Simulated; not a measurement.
Point defect: O on a N site in GaN

All numbers below come from an electronic-structure code, DFT PBE, scalar-relativistic, plane waves, PAW. (420 eV cutoff, 2×2×2 k-mesh, shifted by half a step, Gaussian smearing of 0.01 eV, collinear spin in charge 0 alone)

Host crystal, relaxed:

```yaml
crystal:
  lattice:
    - [3.21837, 0.00000, 0.00000]
    - [-1.60919, 2.78719, 0.00000]
    - [0.00000, 0.00000, 5.24317]
  atoms:
    - { symbol: Ga, position: [0.66667, 0.33333, 0.49913] }
    - { symbol: Ga, position: [0.33333, 0.66667, 0.99913] }
    - { symbol: N, position: [0.66667, 0.33333, 0.87587] }
    - { symbol: N, position: [0.33333, 0.66667, 0.37587] }
```

Supercell of 36 atoms, rows in host cell vectors: 1 2 -1; 1 -1 -1; -2 -1 -1. Atoms relax at the host's cell from a start displaced at random by 0.06 Å near the defect, so other minima may exist. The cell is small, so energies carry finite-size errors of tenths of an eV. The host's Kohn–Sham gap is 1.71 eV.

Defect: O on a N site, charge 0.

Command:

```bash
dft run input.yaml --threads 4 --pin off --max-ram 8192MiB --backend cpu --events-out ev --progress --plain --runs-dir out
```

The input:

```yaml
crystal:
  lattice:
    - [0.0, 5.5743817476, -5.2431683713]
    - [4.8275562038, -2.7871908738, -5.2431683713]
    - [-4.8275562038, -2.7871908738, -5.2431683713]
  atoms:
    - { symbol: Ga, position: [0.943251113, 0.2708385356, 0.2730085803], spin: 0.2 }
    - { symbol: Ga, position: [0.2780661584, 0.9447328251, 0.2780661584] }
    - { symbol: Ga, position: [0.9447328251, 0.6113994917, 0.9447328251] }
    - { symbol: Ga, position: [0.6113994917, 0.6113994917, 0.2780661584] }
    - { symbol: Ga, position: [0.2780661584, 0.2780661584, 0.9447328251] }
    - { symbol: Ga, position: [0.9447328251, 0.9447328251, 0.6113994917] }
    - { symbol: Ga, position: [0.6113994917, 0.9447328251, 0.9447328251] }
    - { symbol: Ga, position: [0.2780661584, 0.6113994917, 0.6113994917] }
    - { symbol: Ga, position: [0.6113994917, 0.2780661584, 0.6113994917] }
    - { symbol: Ga, position: [0.8963825372, 0.8896426717, 0.2230802049], spin: 0.2 }
    - { symbol: Ga, position: [0.2225106028, 0.5558439362, 0.2225106028] }
    - { symbol: Ga, position: [0.9002047952, 0.2341141155, 0.8842309613], spin: 0.2 }
    - { symbol: Ga, position: [0.5566064764, 0.2237547534, 0.2204548032], spin: 0.2 }
    - { symbol: Ga, position: [0.2225106028, 0.8891772695, 0.8891772695] }
    - { symbol: Ga, position: [0.8891772695, 0.5558439362, 0.5558439362] }
    - { symbol: Ga, position: [0.5558439362, 0.5558439362, 0.8891772695] }
    - { symbol: Ga, position: [0.2225106028, 0.2225106028, 0.5558439362] }
    - { symbol: Ga, position: [0.5558439362, 0.8891772695, 0.5558439362] }
    - { symbol: O, position: [0.8256625266, 0.1419307746, 0.1539252367], spin: 0.2 }
    - { symbol: "N", position: [0.1524893972, 0.8191560638, 0.1524893972] }
    - { symbol: "N", position: [0.8191560638, 0.4858227305, 0.8191560638] }
    - { symbol: "N", position: [0.4858227305, 0.4858227305, 0.1524893972] }
    - { symbol: "N", position: [0.1524893972, 0.1524893972, 0.8191560638] }
    - { symbol: "N", position: [0.8191560638, 0.8191560638, 0.4858227305] }
    - { symbol: "N", position: [0.4858227305, 0.8191560638, 0.8191560638] }
    - { symbol: "N", position: [0.1524893972, 0.4858227305, 0.4858227305] }
    - { symbol: "N", position: [0.4858227305, 0.1524893972, 0.4858227305] }
    - { symbol: "N", position: [0.0969338416, 0.0969338416, 0.4302671749] }
    - { symbol: "N", position: [0.4302671749, 0.7636005083, 0.4302671749] }
    - { symbol: "N", position: [0.0969338416, 0.4302671749, 0.0969338416] }
    - { symbol: "N", position: [0.7636005083, 0.4302671749, 0.4302671749] }
    - { symbol: "N", position: [0.4302671749, 0.0969338416, 0.0969338416] }
    - { symbol: "N", position: [0.0969338416, 0.7636005083, 0.7636005083] }
    - { symbol: "N", position: [0.7636005083, 0.7636005083, 0.0969338416] }
    - { symbol: "N", position: [0.4302671749, 0.4302671749, 0.7636005083] }
    - { symbol: "N", position: [0.7636005083, 0.0969338416, 0.7636005083] }
  host:
    lattice:
      - [3.2183708025, 0.0, 0.0]
      - [-1.6091854013, 2.7871908738, 0.0]
      - [0.0, 0.0, 5.2431683713]
    atoms:
      - { symbol: Ga, position: [0.6666666667, 0.3333333333, 0.4991348582] }
      - { symbol: Ga, position: [0.3333333333, 0.6666666667, 0.9991348582] }
      - { symbol: "N", position: [0.6666666667, 0.3333333333, 0.8758651418] }
      - { symbol: "N", position: [0.3333333333, 0.6666666667, 0.3758651418] }
basis:
  ecutwfc: 420
  xc_grid: 2
kpoints:
  mp_grid: { grid: [2, 2, 2], shift: [0.5, 0.5, 0.5] }
hamiltonian:
  xc: pbe
scf:
  occupations: { method: gaussian, width: 0.01 }
output:
  forces: true
  stress: false
  eigenvalues: true
  populations: true
  charged_corrections:
    defect_position: [0.81915606, 0.1524894, 0.1524894]
    epsilon: [[10.4928, 0.0, 0.0], [0.0, 10.4928, 0.0], [0.0, 0.0, 11.6882]]
  write_density: true
  write_potential: true
  elf: true
  volumetric_format: npy
magnetization:
  spin_polarized: true
relax:
  adjacent_minimum: "off"
  f_tol: 0.025
  max_steps: 45
```

From the output:

```
Warning: RAYON_NUM_THREADS=4 ignored (pool sized by the plan → 4); use --threads N
Crystal: 36 atoms, lattice volume = 423.291 Å³
Basis set: ecut = 420 eV, 8267 PW (Γ), exchange–correlation on 108×108×108 points (8 copies of the dense FFT grid, shifted against one another)
Bands: 199, of which v1, the nominal top of the filled ones, is band 163 counted from 1 (162 counted from 0)
Symmetry: 1 space group operations
Space group: P1 (ITA 1), of the structure as read, at distance tolerance 7.5e-5 Å
k-points: 4 of 8 (time reversal used)
relax step   1: F+E_penalty+E_count = -75203.74841792 eV  Δ(F+E_penalty+E_count) = +0.000e0 eV  max|allowed force component| = 2.354e0 eV/Å  Δτ_max = 0.0000 Å
relax step   2: F+E_penalty+E_count = -75204.07772665 eV  Δ(F+E_penalty+E_count) = -3.293e-1 eV  max|allowed force component| = 1.065e0 eV/Å  Δτ_max = 0.0820 Å
relax step   3: F+E_penalty+E_count = -75204.20113950 eV  Δ(F+E_penalty+E_count) = -1.234e-1 eV  max|allowed force component| = 2.335e-2 eV/Å  Δτ_max = 0.0756 Å
relax step   4: F+E_penalty+E_count = -75204.20117448 eV  Δ(F+E_penalty+E_count) = -3.497e-5 eV  max|allowed force component| = 2.199e-2 eV/Å  Δτ_max = 0.0000 Å
SCF converged after 5 iterations
Free energy (F): -75204.201174 eV
E sigma→0 (E₀):  -75204.200210 eV
Fermi energy:    12.283775 eV
```

The relaxation gained 0.45 eV in 4 steps. The run took 5.9 min on 4 threads of AMD EPYC (Zen 3), on a shared host, peak memory 2 GiB.